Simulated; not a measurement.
Set up this calculation, as the native input.

| Item | Value |
| --- | --- |
| Task | band structure |
| Functional | LDA |
| Potentials or basis | all-electron LAPW, scalar-relativistic |
| Cutoff | 417 eV (chosen from the basis error) |
| Basis error allowed | 0.002 eV/atom |
| k mesh | 11 × 11 × 6 |
| Occupations | fermi-dirac, width 0.05 eV |
| Spin | collinear spin, ferromagnetic start |
| Starting moments | [1.0, 0.0, 0.0] μB |

Crystal: NiO2.

```
CELL_PARAMETERS angstrom
2.43770 -1.40705 0.00000
2.43770 1.40705 0.00000
-1.60732 0.00000 4.52531
ATOMIC_POSITIONS crystal
Ni 0.00000 0.00000 0.00000
O 0.26200 0.26200 0.76900
O 0.73800 0.73800 0.23100
```

One way to write it, as run:

input.yaml

```yaml
crystal:
  lattice:
    - [2.4377, -1.40705, 0.0]
    - [2.4377, 1.40705, 0.0]
    - [-1.6073222799, 0.0, 4.5253057372]
  atoms:
    - { symbol: Ni, position: [0.0, 0.0, 0.0], spin: 1.0 }
    - { symbol: O, position: [0.262, 0.262, 0.769] }
    - { symbol: O, position: [0.738, 0.738, 0.231] }
kpoints:
  mp_grid: { grid: [11, 11, 6] }
  band_path:
    path:
      - [0.0, 0.0, 0.0]
      - [0.5, 0.5, -1.0]
      - [0.433741406, 0.433741406, -1.1266316387]
      - [0.5, 0.5, -0.5]
      - [0.6880736694, 0.3119263306, -0.5]
    npoints: 6
scf:
  occupations: { method: fermi_dirac, width: 0.05 }
hamiltonian:
  xc: lda
  pseudopotentials: { kind: all_electron, lapw: { basis_error: 0.002 } }
magnetization:
  spin_polarized: true
output:
  forces: true
  stress: true
  eigenvalues: true
```

Potentials or basis: all-electron LAPW, scalar-relativistic.

The run is started by

```bash
$ dft run input.yaml --threads 4 --pin off --max-ram 12288MiB --backend cpu --events-out ev --progress --plain --runs-dir out
```

Results of the run:

The pressure is -23.8 GPa. The largest force is 2.433 eV/Å and the band gap on the k mesh is 0.61 eV, indirect (least direct gap 0.76 eV). The band gap along the path is 0.70 eV, indirect (least direct gap 0.72 eV). The net moment is 0.00 μB per cell and the absolute moment is 0.00 μB per cell.

Caveat: forces of over 1 eV/Å show positions far from the minimum, so gaps and moduli don't describe the material at rest; the starting moments weren't kept.

Run time: 73 s on 4 threads of Intel(R) Xeon(R) Processor @ 2.70GHz (shared host), peak memory 1.2 GiB.
